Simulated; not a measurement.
# How the vibrations of Si change with volume

These are results of an electronic-structure code, DFT LDA, scalar-relativistic, plane waves, PAW, not measurements. Cutoff 420 eV, 12×12×12 k-points (Γ-centred), fixed occupations. No spin polarisation. Phonons by linear response, acoustic sum rule imposed.

Relaxed structure:
```
CELL_PARAMETERS angstrom
0.00000 2.70097 2.70097
2.70097 0.00000 2.70097
2.70097 2.70097 0.00000
ATOMIC_POSITIONS crystal
Si 0.50000 0.50000 0.50000
Si 0.75000 0.75000 0.75000
```

Cells at 0.98 and 1.02 times the equilibrium volume were relaxed in shape and atoms as far as symmetry leaves them free; γ = −d ln ν / d ln V, modes matched by rank.

(1) Give the optical frequencies at Γ without the LO field (cm⁻¹) at the three volumes and the mode Grüneisen parameters.

(2) What pressures hold the two strained cells, and what bulk modulus follows?

(3) How does the gap respond?

(4) And the dielectric constants (a third of the trace)?

Results:

(1)
| 0.98 V | V | 1.02 V | γ | degeneracy |
| --- | --- | --- | --- | --- |
| 523 | 513 | 503 | 1.00 | 3 |

(2) 2.04 GPa at 0.98 V and -1.83 GPa at 1.02 V, so B = −dP/d ln V ≈ 97 GPa.

(3) It is 0.41, 0.44 and 0.48 eV at 0.98, 1 and 1.02 V: dE_g/d ln V = 1.7 eV.

(4) ε∞: 13.20, 13.26, 13.35; ε0: 13.2, 13.3, 13.3, in order of rising volume.

Cost: 6 runs of about 2.2 core-minutes in all, on Intel Xeon Platinum 8375C (Ice Lake) (shared hosts).